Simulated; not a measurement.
Input and command of a calculation (plane waves; scalar-relativistic PAW potentials unless the input names others):

```yaml
crystal:
  lattice:
    - [4.2607112023, 0.0, 0.0]
    - [0.0, 4.2607112023, 0.0]
    - [0.0, 0.0, 4.2607112023]
  atoms:
    - { symbol: Rb, position: [0.0, 0.0, 0.0] }
    - { symbol: Br, position: [0.5, 0.5, 0.5] }
basis:
  ecutwfc: 420
kpoints:
  mp_grid: { grid: [6, 6, 6] }
hamiltonian:
  xc: pbe
scf:
  occupations: { method: gaussian, width: 0.02 }
  convergence: { dr2_threshold: 1.0e-16 }
  max_iter: 80
output:
  forces: true
  eigenvalues: true
  stress: true
```

```bash
dft run input.yaml --threads 1 --pin off --max-ram 1331MiB --backend cpu --events-out ev --progress --plain --runs-dir out
```

Abridged log:
```
Pseudopotentials: kind: paw
Pseudopotential: Rb, paw, valence charge 9, recommended cutoff 420 eV (normal)
Pseudopotential: Br, paw, valence charge 7, recommended cutoff 420 eV (normal)
Functional definition: PBE
Crystal: 2 atoms, lattice volume = 77.348 Å³
Basis set: ecut = 420 eV, 1503 PW (Γ), exchange–correlation on 60×60×60 points (8 copies of the dense FFT grid, shifted against one another)
Bands: 12, of which v1, the nominal top of the filled ones, is band 8 counted from 1 (7 counted from 0)
Symmetry: 48 space group operations
Space group: Pm-3m (ITA 221), of the structure as read, at distance tolerance 4.3e-5 Å
k-points: 20 of 216
Initial density: superposition of atomic densities (neutral atoms: chi_scale 0, normalization atom), corrected by the library's trained network
Initial wavefunctions: pseudopotential atomic-orbital guess
Functional: x = pbe(κ = 0.804, μ = 0.21951497), c = pbe(β = 0.06672455)
SCF iter   1: F=—  HF=-6053.953322 eV  |F-HF|=—  |Δ(HF+E_count)|=         —  Δρ=2.93e-4  dr2=5.03e-5  ethr=1.77e-3  ⟨swp⟩=8.6  Hψ=1729  notcnv=0
SCF iter   2: F=—  HF=-6053.953918 eV  |F-HF|=—  |Δ(HF+E_count)|=   5.96e-4  Δρ=3.17e-4  dr2=1.54e-4  ethr=3.14e-7  ⟨swp⟩=3.5  Hψ=784  notcnv=0
SCF iter   3: F=—  HF=-6053.953928 eV  |F-HF|=—  |Δ(HF+E_count)|=   9.51e-6  Δρ=2.21e-4  dr2=7.33e-5  ethr=3.14e-7  ⟨swp⟩=2.2  Hψ=307  notcnv=0
SCF iter   4: F=—  HF=-6053.953976 eV  |F-HF|=—  |Δ(HF+E_count)|=   4.86e-5  Δρ=6.15e-5  dr2=2.04e-6  ethr=3.14e-7  ⟨swp⟩=2.0  Hψ=380  notcnv=0
SCF iter   5: F=—  HF=-6053.953986 eV  |F-HF|=—  |Δ(HF+E_count)|=   9.50e-6  Δρ=4.78e-5  dr2=3.55e-6  ethr=1.27e-8  ⟨swp⟩=2.0  Hψ=380  notcnv=0
SCF iter   6: F=—  HF=-6053.953985 eV  |F-HF|=—  |Δ(HF+E_count)|=   1.01e-6  Δρ=2.23e-5  dr2=8.30e-7  ethr=1.27e-8  ⟨swp⟩=2.1  Hψ=294  notcnv=0
SCF iter   7: F=—  HF=-6053.953985 eV  |F-HF|=—  |Δ(HF+E_count)|=   2.54e-7  Δρ=7.98e-6  dr2=1.09e-7  ethr=5.19e-9  ⟨swp⟩=2.0  Hψ=290  notcnv=0
SCF iter   8: F=—  HF=-6053.953984 eV  |F-HF|=—  |Δ(HF+E_count)|=   3.45e-8  Δρ=1.41e-6  dr2=3.30e-9  ethr=6.78e-10  ⟨swp⟩=2.0  Hψ=311  notcnv=0
SCF iter   9: F=—  HF=-6053.953984 eV  |F-HF|=—  |Δ(HF+E_count)|=  8.10e-10  Δρ=9.18e-8  dr2=1.21e-11  ethr=2.06e-11  ⟨swp⟩=2.0  Hψ=380  notcnv=0
SCF iter  10: F=—  HF=-6053.953984 eV  |F-HF|=—  |Δ(HF+E_count)|=    0.00e0  Δρ=1.54e-8  dr2=2.25e-13  ethr=7.55e-14 (applied; sched 1.00e-12)  ⟨swp⟩=2.1  Hψ=406  notcnv=0
SCF iter  11: F=—  HF=-6053.953984 eV  |F-HF|=—  |Δ(HF+E_count)|=    0.00e0  Δρ=2.57e-9  dr2=3.76e-15  ethr=1.40e-15 (applied; sched 1.00e-12)  ⟨swp⟩=2.0  Hψ=381  notcnv=0
SCF iter  12: F=-6053.953984 eV  HF=-6053.953984 eV  |F-HF|=1.82e-12  |Δ(HF+E_count)|=  9.09e-13  Δρ=3.25e-10  dr2=5.51e-17  ethr=1.00e-12  ⟨swp⟩=2.1  Hψ=858  notcnv=0
SCF 1 converged in 12 iterations: F = -6053.953984 eV  dr2 = 5.51e-17
SCF converged after 12 iterations
Free energy (F): -6053.953984 eV
Harris-Foulkes:  -6053.953984 eV  (|F-HF|=1.82e-12)
Internal energy: -6053.953984 eV  (E = F + TS)
E sigma→0 (E₀):  -6053.953984 eV
Fermi energy:    3.888895 eV
--- Forces (eV/Å), atoms counted from 1 ---
  atom   1  Rb     0.00000000     0.00000000     0.00000000
  atom   2  Br     0.00000000     0.00000000     0.00000000
--- Stress (GPa, compression-positive) ---
       -0.565262       0.000000       0.000000
        0.000000      -0.565262       0.000000
        0.000000       0.000000      -0.565262
  P = ⅓ Tr σ = -0.5653 GPa (-5.653 kbar)
```

One setting here is needlessly strict: a threshold far tighter than needed (scf.convergence.dr2_threshold: not typed → 1e-16). It leaves the result as it was and can only cost iterations: the run converged in 12 SCF iterations (reference: 8) with an energy at zero smearing within 0.01 meV/atom of the reference's, pressure -0.57 GPa, largest force 0.000 eV/Å, gap on the mesh 3.78 eV. A reference run from the same start on usual settings converged with pressure -0.57 GPa, largest force 0.000 eV/Å, gap on the mesh 3.78 eV.

Time and hardware: of two timed runs behind this (inputs of 2 atoms), the shorter needed 3.4 s of wall time and the longer 3.6 s, on one thread (processor not recorded). Among them: PBE single point, 3.6 s. The program was a development build.
